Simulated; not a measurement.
Crystal: LaS.

```
La S
1.0
     0.00000    2.92700    2.92700
     2.92700    0.00000    2.92700
     2.92700    2.92700    0.00000
La S
1 1
Direct
  0.00000 0.00000 0.00000
  0.50000 0.50000 0.50000
```

```yaml
Program: an electronic-structure code
Task: relaxation of cell and atoms
Functional: PBEsol
Dispersion: D4
Potentials_or_basis: built-in PAW
Cutoff: "420 eV (not typed: the program's choice for these potentials)"
k_mesh: 8 × 8 × 8
Occupations: fermi-dirac, width 0.05 eV
Spin: no spin polarisation
```

At the start: volume 25.08 Å³/atom.

Question: How do energy, volume and symmetry change on relaxing?

Answer: It ends after 4 steps and the volume is 24.06 Å³/atom (-4.1 %); space group Fm-3m (No. 225, to 0.05 Å).

Step by step:
| step | energy change (eV) | largest force (eV/Å) | volume (Å³) |
| --- | --- | --- | --- |
| 1 | 0.0000 | 0.0000 | 50.15 |
| 2 | -0.0228 | 0.0000 | 48.32 |
| 3 | -0.0230 | 0.0000 | 48.12 |
| 4 | -0.0229 | 0.0000 | 48.12 |

Final structure:
```
La S
1.0
     0.00000    2.88687    2.88687
     2.88687    0.00000    2.88687
     2.88687    2.88687    0.00000
La S
1 1
Direct
  0.00000 0.00000 0.00000
  0.50000 0.50000 0.50000
```

Caveat: the plane-wave basis is chosen anew once the cell has moved, so the energies of steps on either side of that aren't comparable; the PAW data sets come from PBE, with cores solved anew for the run's functional, which leaves a small shift of forces and pressure.

Timing: the PBEsol+D4 cell relaxation behind this (2 atoms in its input) took 5.7 s (wall time) on 2 threads of Arm Neoverse N1, with a peak memory of 0.33 GiB. The command was `dft run input.yaml --threads 2 --pin off --max-ram 5632MiB --backend cpu --events-out ev --progress --plain --runs-dir out`. The host was shared, and the program was a development build.
